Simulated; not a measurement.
## YP2Pd2: the effect of strain

Crystal: YP2Pd2.

```
CELL_PARAMETERS angstrom
-2.06317 2.06317 4.92853
2.06317 -2.06317 4.92853
2.06317 2.06317 -4.92853
ATOMIC_POSITIONS crystal
Pd 0.25000 0.75000 0.50000
Pd 0.75000 0.25000 0.50000
Y 0.00000 0.00000 0.00000
P 0.61056 0.61056 0.00000
P 0.38944 0.38944 0.00000
```

The cell is a database's computed one.

The cell isn't the ideal one: strained by +1 %.

Alike in all runs:

```yaml
Program: an electronic-structure code
Task: single point
Functional: PBE
Potentials_or_basis: built-in PAW
Cutoff: "420 eV (not typed: the program's choice for these potentials)"
k_mesh: 7 × 7 × 7
Occupations: fermi-dirac, width 0.05 eV
Spin: no spin polarisation
```

```tsv
strain	pressure (GPa)	largest force (eV/Å)
0.01	-0.7	0.33
-0.04	16.0	0.66
0	?	?
-0.02	8.2	0.22
```

Q: What does the run with strain 0 give?

A: Pressure 1.9 GPa; largest force 0.16 eV/Å.

Worked out: A straight line through the other rows of the pressure, of slope -331 GPa per unit of strain, gives 2.3 GPa, against the run's 1.9. The largest force follows no smooth curve through the other rows.

Cost: 4 timed runs behind this (PBE single point; inputs of 5 atoms) needed 4.5 to 5.1 s of wall time each, on 2 threads of Intel Xeon at 2.7 GHz. Launch command: `dft run input.yaml --threads 2 --pin off --max-ram 5632MiB --backend cpu --events-out ev --progress --plain --runs-dir out`. The hosts were shared with other jobs. The program was a development build.
